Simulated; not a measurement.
## How much do the gradients of RbPH2O4 depend on the method?

Cell: a computed structure from the Materials Project (it need not be an observed phase), atoms as given.

Space group P2_1/m (No. 11); a = 4.9017, b = 6.2169, c = 7.5463 Å, β = 108.14°.

| site | Wyckoff | site symmetry | x | y | z |
| --- | --- | --- | --- | --- | --- |
| Rb | 2e | m | 0.7908 | 0.7500 | 0.7428 |
| H3 | 2e | m | 0.8213 | 0.2500 | 0.6188 |
| H5 | 2b | -1 | 0.5000 | 0.0000 | 0.0000 |
| P | 2e | m | 0.2963 | 0.2500 | 0.7525 |
| O9 | 2e | m | 0.0053 | 0.2500 | 0.5829 |
| O11 | 2e | m | 0.5377 | 0.2500 | 0.6662 |
| O13 | 4f | 1 | 0.2907 | 0.0448 | 0.8703 |

One atom of each set is listed.

First run. Computed with an electronic-structure code: DFT, PBE, plane waves and PAW, scalar-relativistic, 420 eV cutoff, Γ-centred 5×4×3 k-points, Fermi–Dirac smearing 0.02 eV.

| site | V_zz (10²¹ V/m²) | η |
| --- | --- | --- |
| Rb | 1.04 | 0.49 |
| H3 | 2.36 | 0.11 |
| H5 | 0.49 | 0.38 |
| P | 2.21 | 0.95 |
| O9 | 11.60 | 0.83 |
| O11 | 9.50 | 0.10 |
| O13 | 9.50 | 0.61 |

Second run. The same atoms and settings, except that the functional is r2SCAN and the cutoff is 500 eV.

Q: Given the first result, estimate the second.

A: 

```
site   V_zz     η  change of V_zz
  Rb   1.18  0.39           +0.14
  H3   2.25  0.12           -0.11
  H5   0.35  0.55           -0.14
   P   2.33  0.99           +0.12
  O9  11.80  0.83           +0.20
 O11   9.57  0.10           +0.07
 O13   9.69  0.60           +0.19
```

The largest change of V_zz is on O9, from 11.60 to 11.80. In per cent, |V_zz| changes by +13 on Rb, -5 on H, +5 on P, +1 to +2 on O (all sites that start above 0.5). Where |V_zz| stays above 0.1, η moves most on H5, from 0.38 to 0.55.

Without spin–orbit coupling (the program notes it for Rb) the gradients can shift by some per cent, and by up to a factor of two, as the program warns.
For the second run: The largest force is 0.7 eV/Å, so the atoms aren't at the calculated equilibrium and relaxing them would move these values.

Timing: of two timed runs behind this (inputs of 16 atoms), the shorter took 13 s of wall time and the longer 32 s, on one thread of Intel Xeon 6975P-C (Granite Rapids). Launch command: `dft run input.yaml --threads 1 --pin off --max-ram 2560MiB --backend cpu --events-out ev --progress --plain --runs-dir out`. The hosts were shared with other jobs. The program was a development build.
